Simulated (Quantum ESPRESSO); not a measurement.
# NbAgO3 in Quantum ESPRESSO: the effect of functional

Crystal: NbAgO3.

```
Ag Nb O
1.0
     4.02399    0.00000    0.00000
     0.00000    4.02399    0.00000
     0.00000    0.00000    4.02399
Ag Nb O
1 1 3
Direct
  0.50000 0.50000 0.50000
  0.00000 0.00000 0.00000
  0.00000 0.00000 0.50000
  0.00000 0.50000 0.00000
  0.50000 0.00000 0.00000
```

The cell comes from a database or a generator and needn't be the stable form of this composition.

Alike in all runs:

- Program: Quantum ESPRESSO 7.5
- Task: dielectric tensor
- k mesh: 6 × 6 × 6, shifted
- Occupations: fermi-dirac, width 0.05 eV
- Spin: no spin polarisation

```tsv
functional	potentials or basis	cutoff	pressure (GPa)	dielectric constant (mean)
LDA	PseudoDojo 0.4.1 SR LDA standard	1170 eV	?	?
PBEsol	PseudoDojo 0.4.1 SR PBEsol standard	1143 eV	-10.5	8.07
WC	PseudoDojo 0.4.1 SR PBE standard	1143 eV	-10.0	8.11
BLYP	PseudoDojo 0.4.1 SR PBE standard	1143 eV	1.2	7.73
AM05	PseudoDojo 0.4.1 SR PBE standard	1143 eV	-9.6	8.07
```

What does the run with functional LDA give?

Pressure -15.2 GPa; dielectric constant 8.14 mean.

Caveats: the cell is more than 3 GPa from zero pressure, which shifts response properties (some runs); the potentials were made for another functional, which shifts forces and pressure (some runs).

Cost: 5 timed runs behind this (inputs of 5 atoms) took 14 to 18 min of wall time each (median 16 min), on one thread of Intel Xeon at 2.5 GHz (Skylake/Cascade Lake). The hosts were shared, so the times are rough.
